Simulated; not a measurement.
**CuCl: stress in a strained cell**

Aim: deform CuCl (equal xx and yy strain of +1 %) and compute stress, forces and field gradients with LAPW, PAW and all-electron datasets made for the crystal.

Computed with an electronic-structure code (DFT PBE, scalar-relativistic, unless a step's input says otherwise).

## (1) The starting structure

It takes space group P6_3mc (No. 186, hexagonal). The conventional cell has a = 3.910 Å, b = 3.910 Å, c = 6.420 Å, α = 90.00°, β = 90.00°, γ = 120.00°. Cu (site symmetry 3m) is surrounded by 4 Cl at 2.38 to 2.47 Å. Cl (site symmetry 3m) is surrounded by 4 Cu at 2.38 to 2.47 Å.

Coordinates:

```cif
data_structure
_symmetry_space_group_name_H-M 'P 1'
_symmetry_Int_Tables_number 1
_cell_length_a 3.9100
_cell_length_b 3.9100
_cell_length_c 6.4200
_cell_angle_alpha 90.000
_cell_angle_beta 90.000
_cell_angle_gamma 120.000
_cell_volume 85.00
loop_
_atom_site_label
_atom_site_type_symbol
_atom_site_fract_x
_atom_site_fract_y
_atom_site_fract_z
_atom_site_occupancy
Cu1 Cu 0.33333 0.66667 0.00000 1
Cu2 Cu 0.66667 0.33333 0.50000 1
Cl1 Cl 0.33333 0.66667 0.38500 1
Cl2 Cl 0.66667 0.33333 0.88500 1
```

Atoms are numbered in the order of the input: Cu1, Cu2, Cl3, Cl4.

## (2) After the deformation

Space group P6_3mc before, P6_3mc after.

## (3) LAPW, all electrons

The input, input.yaml:

```yaml
crystal:
  lattice:
    - [3.9491002935, 0.0, 0.0]
    - [-1.9745501468, 3.4200211763, 0.0]
    - [0.0, 0.0, 6.42]
  atoms:
    - { symbol: Cu, position: [0.3333333333, 0.6666666667, 0.0] }
    - { symbol: Cu, position: [0.6666666667, 0.3333333333, 0.5] }
    - { symbol: Cl, position: [0.3333333333, 0.6666666667, 0.385] }
    - { symbol: Cl, position: [0.6666666667, 0.3333333333, 0.885] }
kpoints:
  mp_grid: { grid: [12, 12, 7] }
  band_path:
    path:
      - [0.0, 0.0, 0.0]
      - [0.5, 0.0, 0.0]
      - [0.3333333333, 0.3333333333, 0.0]
      - [0.0, 0.0, 0.0]
      - [0.0, 0.0, 0.5]
      - [0.5, 0.0, 0.5]
      - [0.3333333333, 0.3333333333, 0.5]
      - [0.0, 0.0, 0.5]
      - [0.5, 0.0, 0.5]
    npoints: 5
scf:
  occupations: { method: fermi_dirac, width: 0.03 }
hamiltonian:
  xc: pbe
  pseudopotentials: { kind: all_electron, lapw: { basis_error: 0.001 } }
output:
  forces: true
  stress: true
  eigenvalues: true
```

Command:

```sh
$ dft run input.yaml --threads 1 --pin off --max-ram 6144MiB --backend cpu --events-out ev --progress --plain --runs-dir out
```

Output (excerpt; [...] marks lines left out):

```text
LAPW: plane waves up to 8.455 Å⁻¹, error target 1.0e-3 eV per atom; small_component_spin mean_spin; Cl in spheres of 1.075 Å, 15 of its electrons in bands, Dirac shells []; Cu in spheres of 1.321 Å, 19 of its electrons in bands, Dirac shells []
[...]
Pseudopotentials: kind: all_electron
Pseudopotential: Cu, LAPW, valence charge 19, Koelling and Harmon's equation, gaussian nucleus
Pseudopotential: Cl, LAPW, valence charge 15, Koelling and Harmon's equation, gaussian nucleus
Functional definition: PBE
[...]
Crystal: 4 atoms, lattice volume = 86.709 Å³
Basis set: ecut = 272.35842692330414 eV, 893 PW (Γ), exchange–correlation at level 2
Bands: 41, of which v1, the nominal top of the filled ones, is band 34 counted from 1 (33 counted from 0)
Symmetry: 12 space group operations
Space group: P63mc (ITA 186), of the structure as read, at distance tolerance 4.4e-5 Å
k-points: 76 of 1008 (time reversal used)
[...]
SCF iter   1: F=—  HF=-115186.468167 eV  |F-HF|=—  |Δ(HF+E_count)|=         —  Δρ=2.23e-2  dr2=6.91e-1  ethr=1.01e-3  ⟨swp⟩=2.0  Hψ=21165  notcnv=0
[...]
the basis was enlarged: its passes take 408.8 KiB over the memory plan, 1 of 1 planned eigensolver slots
[...]
SCF iter  10: F=-115186.082205 eV  HF=-115186.082205 eV  |F-HF|=2.20e-9  |Δ(HF+E_count)|=   8.83e-8  Δρ=3.00e-6  dr2=1.32e-8  ethr=3.63e-10  ⟨swp⟩=3.0  Hψ=10061  notcnv=0
[...]
NSCF: frozen V_eff on 41 k-points
SCF converged after 10 iterations
Free energy (F): -115186.082205 eV
[...]
E sigma→0 (E₀):  -115186.082203 eV
Entropy (-TS):   -0.000003 eV (-0.001 meV/atom)
Fermi energy:    6.811022 eV
[...]
--- Forces (eV/Å), atoms counted from 1 ---
  atom   1  Cu     0.00000000    -0.00000000     0.02829738
  atom   2  Cu    -0.00000000     0.00000000     0.02829738
  atom   3  Cl     0.00000000    -0.00000000    -0.02829632
  atom   4  Cl    -0.00000000     0.00000000    -0.02829632
[...]
--- Stress (GPa, compression-positive) ---
       -3.167197      -0.000000       0.000000
       -0.000000      -3.167197       0.000000
        0.000000       0.000000      -3.012469
  P = ⅓ Tr σ = -3.1156 GPa (-31.156 kbar)
--- Band table (eV; the first three rows and the last of 76) ---
[...]
```

Wall time 3 min (1 thread of Arm Neoverse V1, shared host); peak memory 0.6 GiB.

Result: pressure -3.12 GPa; gap 0.41 eV, direct at Γ; largest force 0.028 eV/Å.

## (4) Frozen-core PAW

The input, input.yaml:

```yaml
crystal:
  lattice:
    - [3.9491002935, 0.0, 0.0]
    - [-1.9745501468, 3.4200211763, 0.0]
    - [0.0, 0.0, 6.42]
  atoms:
    - { symbol: Cu, position: [0.3333333333, 0.6666666667, 0.0] }
    - { symbol: Cu, position: [0.6666666667, 0.3333333333, 0.5] }
    - { symbol: Cl, position: [0.3333333333, 0.6666666667, 0.385] }
    - { symbol: Cl, position: [0.6666666667, 0.3333333333, 0.885] }
kpoints:
  mp_grid: { grid: [12, 12, 7] }
scf:
  occupations: { method: fermi_dirac, width: 0.03 }
hamiltonian:
  xc: pbe
  pseudopotentials: { kind: paw }
output:
  forces: true
  stress: true
  eigenvalues: true
  efg: { contact_densities: true }
```

Command:

```sh
$ dft run input.yaml --threads 1 --pin off --max-ram 6144MiB --backend cpu --events-out ev --progress --plain --runs-dir out
```

Output (excerpt; [...] marks lines left out):

```text
[...]
Pseudopotentials: kind: paw
Pseudopotential: Cu, paw, valence charge 19, recommended cutoff 420 eV (normal)
Pseudopotential: Cl, paw, valence charge 7, recommended cutoff 420 eV (normal)
[... 1 set-up line as earlier in the session ...]
[...]
Crystal: 4 atoms, lattice volume = 86.709 Å³
Basis set: ecut = 420 eV, 1737 PW (Γ), exchange–correlation on 54×54×90 points (8 copies of the dense FFT grid, shifted against one another)
Bands: 32, of which v1, the nominal top of the filled ones, is band 26 counted from 1 (25 counted from 0)
[... 2 set-up lines as earlier in the session ...]
k-points: 76 of 1008 (time reversal used)
[...]
SCF iter   1: F=—  HF=-15410.777872 eV  |F-HF|=—  |Δ(HF+E_count)|=         —  Δρ=1.74e-3  dr2=1.58e-3  ethr=1.77e-3  ⟨swp⟩=6.4  Hψ=10438  notcnv=0  defer=1
[...]
--- Stress (GPa, compression-positive) ---
       -3.195676      -0.000000       0.000000
       -0.000000      -3.195676       0.000000
       -0.000000       0.000000      -3.036995
  P = ⅓ Tr σ = -3.1428 GPa (-31.428 kbar)
--- PAW observables at the nuclei: V_zz in 10²¹ V/m², potentials from the cell's mean, atoms counted from 1 ---
  atom   1  Cu V_zz =    +0.715527   η = 0.0000   by run symmetry: allowed
            electrostatic potential = -3753.264848 V   contact ρ = 147532.750823 e/Å³
  atom   2  Cu V_zz =    +0.715527   η = 0.0000   by run symmetry: allowed
            electrostatic potential = -3753.264848 V   contact ρ = 147532.750823 e/Å³
  atom   3  Cl V_zz =    -1.098844   η = 0.0000   by run symmetry: allowed
            electrostatic potential = -1773.588368 V   contact ρ = 24095.190370 e/Å³
  atom   4  Cl V_zz =    -1.098844   η = 0.0000   by run symmetry: allowed
            electrostatic potential = -1773.588368 V   contact ρ = 24095.190370 e/Å³
--- Band table (eV; the first three rows and the last of 76) ---
[...]
```

It took 21 s on 1 thread of Arm Neoverse V1, shared host; peak memory 0.42 GiB.

This run gives: pressure -3.14 GPa; gap on the k mesh 0.41 eV; largest force 0.028 eV/Å; Vzz Cu1 0.72 (η = 0.00), Cl3 -1.10 (η = 0.00) (10²¹ V/m²).

## (5) All-electron PAW on datasets made for the crystal

input.yaml: that of step 4 with these lines changed.

```diff
@@ -16,3 +16,3 @@
   xc: pbe
-  pseudopotentials: { kind: paw }
+  pseudopotentials: { kind: all_electron, datasets: crystal }
 output:
```

Command:

```sh
$ dft run input.yaml --threads 1 --pin off --max-ram 6144MiB --backend cpu --events-out ev --progress --plain --runs-dir out
```

Output:

```text
hamiltonian.pseudopotentials.datasets: crystal makes datasets for this crystal and solves the spheres of its atoms anew in each pass: cutoff 280.0 eV, the density's 1120.0 eV; for an error of 0.50 meV an atom under PBE, 2.0 meV for the cell; an energy difference from a run of another recipe may be off by several times the error for the cell, under r2SCAN by more, where some 0.1 meV an atom stays at smaller errors; Cl in spheres of 1.117 Å, 7 of its electrons in bands; Cu in spheres of 1.275 Å, 11 of its electrons in bands, 8 on its site; only band paths and densities of states list, in semicore columns, the levels of the semicore shells that are solved separately: 3s of Cu, 3p of Cu
Engine: dft
[... 1 set-up line as earlier in the session ...]
Pseudopotential: Cu, paw, valence charge 19, recommended cutoff 280 eV (normal), Koelling and Harmon's equation, gaussian nucleus
Pseudopotential: Cl, paw, valence charge 7, recommended cutoff 280 eV (normal), Koelling and Harmon's equation, gaussian nucleus
[... 1 set-up line as earlier in the session ...]
  parameter kappa = 0.804
  parameter beta = 0.06672455060314922
  exchange = pbe_x(kappa = kappa, mu = beta*pi^2/3)
  correlation = pbe_c(beta = beta)
Crystal: 4 atoms, lattice volume = 86.709 Å³
Basis set: ecut = 280 eV, 941 PW (Γ), exchange–correlation on 48×48×72 points (8 copies of the dense FFT grid, shifted against one another)
Bands: 22, of which v1, the nominal top of the filled ones, is band 18 counted from 1 (17 counted from 0)
[... 2 set-up lines as earlier in the session ...]
k-points: 76 of 1008 (time reversal used)
Non-local potential: Cu, projectors of the file, l = 0: 1, l = 1: 1, l = 2: 2
Non-local potential: Cl, projectors of the file, l = 0: 1, l = 1: 1, l = 2: 2
PAW form: soft (Blöchl's): semilocal exchange-correlation on the pseudo side does not see the compensation charge
PAW one-centre angular grid: Cu, 590 points (default); XC on its mesh's 1901 points in the sphere
PAW one-centre angular grid: Cl, 110 points (default); XC on its mesh's 1911 points in the sphere
Initial density: superposition of atomic densities (neutral atoms: chi_scale 0, normalization atom)
Initial wavefunctions: pseudopotential atomic-orbital guess
Functional: x = pbe(κ = 0.804, μ = 0.2195149727645171), c = pbe(β = 0.06672455060314922)
iter 1 solved again at ethr=4.13e-3 eV; its pass at ethr=1.00e-1 eV (dr2=1.49e0 eV) is discarded
SCF iter   1: F=—  HF=-115186.408756 eV  |F-HF|=—  |Δ(HF+E_count)|=         —  Δρ=3.34e-2  dr2=1.38e0  ethr=4.13e-3  ⟨swp⟩=4.1  Hψ=8871  notcnv=0
preconditioner: auto → Resta (q_TF=auto, 2.356 Å⁻¹)  ε∞=9.8  [insulator: Δε(μ)=0.120 eV  Ē_g=8.072 eV  σ=0.030 eV  W_gap=0.53  n_scr=22 (ndim 8)  ℏωp=23.9 eV  f_vac=0.045  D(μ)=0.18/eV (n_scr^D=0)  ε∞_Penn≈9.8]
SCF iter   2: F=—  HF=-115186.215621 eV  |F-HF|=—  |Δ(HF+E_count)|=   1.93e-1  Δρ=1.55e-2  dr2=1.64e-1  ethr=3.83e-3  ⟨swp⟩=3.2  Hψ=4405  notcnv=0  defer=2
SCF iter   3: F=—  HF=-115186.118718 eV  |F-HF|=—  |Δ(HF+E_count)|=   9.69e-2  Δρ=1.36e-2  dr2=1.95e-1  ethr=4.57e-4  ⟨swp⟩=4.1  Hψ=4780  notcnv=0
iter 4 solved again at ethr=3.84e-5 eV; its pass at ethr=4.57e-4 eV (dr2=1.38e-2 eV) is discarded
SCF iter   4: F=—  HF=-115186.077612 eV  |F-HF|=—  |Δ(HF+E_count)|=   4.11e-2  Δρ=4.04e-3  dr2=1.36e-2  ethr=3.84e-5  ⟨swp⟩=2.1  Hψ=7838  notcnv=0  defer=9
SCF iter   5: F=—  HF=-115186.080095 eV  |F-HF|=—  |Δ(HF+E_count)|=   2.48e-3  Δρ=2.71e-3  dr2=5.39e-3  ethr=3.79e-5  ⟨swp⟩=3.1  Hψ=3542  notcnv=0  defer=4
SCF iter   6: F=—  HF=-115186.083120 eV  |F-HF|=—  |Δ(HF+E_count)|=   3.02e-3  Δρ=1.17e-3  dr2=1.39e-3  ethr=1.50e-5  ⟨swp⟩=2.6  Hψ=3402  notcnv=0  defer=3
SCF iter   7: F=—  HF=-115186.083477 eV  |F-HF|=—  |Δ(HF+E_count)|=   3.57e-4  Δρ=2.01e-4  dr2=7.07e-5  ethr=3.86e-6  ⟨swp⟩=3.0  Hψ=4151  notcnv=0  defer=2
SCF iter   8: F=—  HF=-115186.083589 eV  |F-HF|=—  |Δ(HF+E_count)|=   1.12e-4  Δρ=1.67e-4  dr2=2.29e-5  ethr=1.96e-7  ⟨swp⟩=3.0  Hψ=4023  notcnv=0
SCF iter   9: F=—  HF=-115186.083632 eV  |F-HF|=—  |Δ(HF+E_count)|=   4.27e-5  Δρ=4.51e-5  dr2=1.64e-6  ethr=6.36e-8  ⟨swp⟩=3.0  Hψ=3761  notcnv=0  defer=2
SCF iter  10: F=—  HF=-115186.083634 eV  |F-HF|=—  |Δ(HF+E_count)|=   1.81e-6  Δρ=1.43e-5  dr2=2.12e-7  ethr=4.57e-9  ⟨swp⟩=3.9  Hψ=4471  notcnv=0  defer=1
SCF iter  11: F=-115186.083634 eV  HF=-115186.083634 eV  |F-HF|=2.29e-8  |Δ(HF+E_count)|=   2.21e-7  Δρ=5.27e-6  dr2=2.70e-8  ethr=5.89e-10  ⟨swp⟩=3.0  Hψ=3637  notcnv=0
SCF 1 converged in 11 iterations: F = -115186.083635 eV  dr2 = 2.70e-8
  Residual-converged pass: ⟨swp⟩=4.0  Hψ=4967  notcnv=0  max |occ|·‖R‖ = 6.6e-6 eV (tolerance 6.7e-6 eV)  dr2=2.65e-8  dr2_onsite=3.33e-8  max |Δocc| = 4.5e-11
SCF converged after 11 iterations
Free energy (F): -115186.083635 eV
Harris-Foulkes:  -115186.083635 eV  (|F-HF|=2.29e-8)
Internal energy: -115186.083631 eV  (E = F + TS)
E sigma→0 (E₀):  -115186.083633 eV
Entropy (-TS):   -0.000003 eV (-0.001 meV/atom)
Past the cutoff: the bands carry plane waves up to 1.75 times it, of which those up to 1.5 times it add -0.000277 eV an atom, each by itself; the spheres take 0.000302 eV an atom off the energy for waves past 1.75 times it
By the cutoff:   a pressure is off by up to 0.007 GPa (1.2 times the spheres' own share and the shells' term, over an atom's volume, and 0.004 GPa: a bound that held against runs at twice the plane waves)
Past the cutoffs: a stress includes 0.0026 GPa for waves and charges beyond them, in addition to the slope of what the spheres take
In the spheres:  the bands' charges fall short by 3.0e-8 e at most (sound up to 1e-3), those of shells solved beside the bands by 4.5e-8 e (sound up to 5e-4)
Fermi energy:    6.810937 eV
--- Per-component energies (eV) ---
  The terms above E_closure are by the made datasets' own strengths, without shells solved beside the bands.
--- Forces (eV/Å), atoms counted from 1 ---
  atom   1  Cu     0.00000000    -0.00000000     0.02831081
  atom   2  Cu    -0.00000000     0.00000000     0.02831081
  atom   3  Cl     0.00000000    -0.00000000    -0.02829686
  atom   4  Cl    -0.00000000     0.00000000    -0.02829686
  max |Σ_I F_I| component: 2.79e-5 eV/Å
--- Stress (GPa, compression-positive) ---
       -3.169504      -0.000000       0.000000
       -0.000000      -3.169504       0.000000
        0.000000       0.000000      -3.014688
  P = ⅓ Tr σ = -3.1179 GPa (-31.179 kbar)
  It holds what live shells' own plane waves past their cutoff add
--- PAW observables at the nuclei: V_zz in 10²¹ V/m², potentials from the cell's mean, atoms counted from 1 ---
  atom   1  Cu V_zz =    +0.707367   η = 0.0000   by run symmetry: allowed
            electrostatic potential = -3753.170770 V   contact ρ = 147604.422519 e/Å³
  atom   2  Cu V_zz =    +0.707367   η = 0.0000   by run symmetry: allowed
            electrostatic potential = -3753.170770 V   contact ρ = 147604.422519 e/Å³
  atom   3  Cl V_zz =    -1.087034   η = 0.0000   by run symmetry: allowed
            electrostatic potential = -1773.592007 V   contact ρ = 24120.018014 e/Å³
  atom   4  Cl V_zz =    -1.087034   η = 0.0000   by run symmetry: allowed
            electrostatic potential = -1773.592007 V   contact ρ = 24120.018014 e/Å³
--- Band table (eV; the first three rows and the last of 76) ---
  k-point 0: bands = ["-10.0677", "-9.7133", "0.4975", "1.8671", "1.8671", "1.9293", "1.9293", "2.1109", "5.2370", "5.2370", "5.4094", "5.4094", "5.4685", "6.1631", "6.1631", "6.3740", "6.5703", "6.5703", "6.9833", "9.0292"]
  k-point 1: bands = ["-10.0510", "-9.7319", "0.5592", "1.8697", "1.8697", "1.9256", "1.9256", "1.9999", "5.2478", "5.2478", "5.4040", "5.4040", "5.5102", "6.1801", "6.1801", "6.2695", "6.5479", "6.5479", "7.2296", "9.0179"]
  k-point 2: bands = ["-10.0040", "-9.7833", "0.7384", "1.7170", "1.8770", "1.8770", "1.9157", "1.9157", "5.2771", "5.2771", "5.3865", "5.3865", "5.6234", "6.1081", "6.2301", "6.2301", "6.4859", "6.4859", "7.7444", "8.9510"]
  k-point 75: bands = ["-9.6262", "-9.6262", "0.6657", "0.6657", "1.2374", "1.3308", "2.0476", "2.0476", "5.1549", "5.1868", "5.3887", "5.3887", "5.5702", "5.5856", "5.5856", "5.6008", "5.8763", "5.8763", "10.7352", "10.7352"]
```

Wall time 68 s (1 thread of Arm Neoverse V1, shared host); peak memory 1 GiB.

Result: pressure -3.12 GPa; gap on the k mesh 0.41 eV; largest force 0.028 eV/Å; Vzz Cu1 0.71 (η = 0.00), Cl3 -1.09 (η = 0.00) (10²¹ V/m²).

## (6) Stress and forces compared

Stress (GPa, compression positive):

```
          method     xx     yy     zz    yz    xz    xy
            LAPW  -3.17  -3.17  -3.01  0.00  0.00  0.00
             PAW  -3.20  -3.20  -3.04  0.00  0.00  0.00
crystal datasets  -3.17  -3.17  -3.01  0.00  0.00  0.00
```

Forces (eV/Å):

```
atom  LAPW x  LAPW y  LAPW z  PAW x  PAW y   PAW z  crystal datasets x  crystal datasets y  crystal datasets z
 Cu1   0.000   0.000   0.028  0.000  0.000   0.028               0.000               0.000               0.028
 Cu2   0.000   0.000   0.028  0.000  0.000   0.028               0.000               0.000               0.028
 Cl3   0.000   0.000  -0.028  0.000  0.000  -0.028               0.000               0.000              -0.028
 Cl4   0.000   0.000  -0.028  0.000  0.000  -0.028               0.000               0.000              -0.028
```

| method | pressure (GPa) | gap on the k mesh (eV) | largest force (eV/Å) | Vzz Cu1 (10²¹ V/m²) | Vzz Cl3 (10²¹ V/m²) | SCF cycles, all passes |
| --- | --- | --- | --- | --- | --- | --- |
| LAPW | -3.12 | 0.41 | 0.028 | – | – | 10 |
| PAW | -3.14 | 0.41 | 0.028 | 0.72 | -1.10 | 7 |
| crystal datasets | -3.12 | 0.41 | 0.028 | 0.71 | -1.09 | 11 |

## (7) Outcome

| quantity | value |
| --- | --- |
| pressure | LAPW -3.12, PAW -3.14, crystal datasets -3.12 GPa |
| largest shear or deviatoric stress (LAPW) | 0.10 GPa |

In words: The largest part of the stress beyond the pressure is 0.10 GPa in size, in the zz component; the atoms are carried along and not relaxed. No run of the undeformed cell stands beside it, so the pressure holds what the given cell had before the change. PAW: stress within 0.03 GPa of LAPW, forces within 1 meV/Å. Crystal datasets: stress within 0.01 GPa of LAPW, forces within 1 meV/Å.
